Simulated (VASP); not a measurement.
Values are calculated unless marked as measured or tabulated.
# Can a plain input be trusted? Relaxation of the cell, 10 materials

Plain means here: the program's own cutoff and thresholds. The error is the difference from a run with the tightest settings of the same material. Wanted: cell lengths a, b, c within 0.2 %; volume within 0.4 %.

| Material | Functional | Cell lengths a, b, c: error | Volume: error | Worst error over its tolerance |
|---|---|---|---|---|
| InP (P1) | PBE | 0.058 % | 0.037 % | 0.29 |
| ZnSe (P1) | PBEsol | 0.18 % | 0.69 % | 1.7 |
| GaAs (P1) | PBE+D3(BJ) | 0.036 % | 0.21 % | 0.52 |
| CdTe (P1) | PBEsol | 0.53 % | 1.4 % | 3.5 |
| PbSe (P1) | PBE | 0.64 % | 1.6 % | 4 |
| MgO (P1) | SCAN | 0.89 % | 2.5 % | 6.3 |
| ZnS (P1) | LDA | 0.58 % | 1.4 % | 3.5 |
| CsBr (P1) | PBE | 1.2 % | 3.5 % | 8.9 |
| Be (P-1) | PBE | 0.19 % | 0.27 % | 0.95 |
| MgTe (P1) | PBE | 0.065 % | 0.044 % | 0.32 |

6 of the 10 plain inputs miss the tolerance; the largest miss is CsBr (P1), at 8.9 times it.

Space groups are those of the cells as run; some cells were distorted on purpose.

Wall times with 2 atoms in the input: PBE relaxation (5 runs), 6.6 to 65 min each; PBEsol relaxation (2 runs), 26 to 44 min each; PBE+D3(BJ) relaxation, 38 min; LDA relaxation, 38 min; SCAN relaxation, 95 min. They ran on 4 MPI ranks of various Intel Xeon processors. This isn't a like-for-like benchmark. The hosts were shared with other jobs, which can slow a run.
